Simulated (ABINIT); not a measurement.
The system is CaSi2.

```
CELL_PARAMETERS angstrom
1.91913 1.10801 5.27851
-1.91913 1.10801 5.27851
0.00000 -2.21602 5.27851
ATOMIC_POSITIONS crystal
Ca 0.00000 0.00000 0.00000
Si 0.19684 0.19684 0.19684
Si 0.80316 0.80316 0.80316
```

The cell is a database's computed one.

Base run:

```yaml
Program: ABINIT 10.8.3 (patched build)
Functional: LDA
Potentials_or_basis: JTH PAW LDA v2.0
Cutoff: 463 eV
k_mesh: 8 × 8 × 8
Occupations: fermi-dirac, width 0.05 eV
Spin: no spin polarisation
```

Its results: band gap on the k mesh none (metal or under the smearing width); largest force 0.047 eV/Å.

**Question.** The run is repeated on the same cell with these changes: k mesh from 8 × 8 × 8 to 3 × 3 × 3. What comes out?

**Answer.** Band gap on the k mesh 0.36 eV, indirect (least direct gap 1.15 eV); largest force 0.033 eV/Å.

Caveats: some runs use coarse meshes; an odd mesh through Γ misses points on the zone boundary, where band edges often lie (some runs).

Wall time of the runs with 3 atoms in the input: LDA single point, 8.8 s; LDA band structure, 1.7 min. They ran on one thread of Arm Neoverse V2. Launch command: `abinit run.abi > log 2>&1`. This isn't a like-for-like benchmark. The hosts were shared with other jobs, which can slow a run.
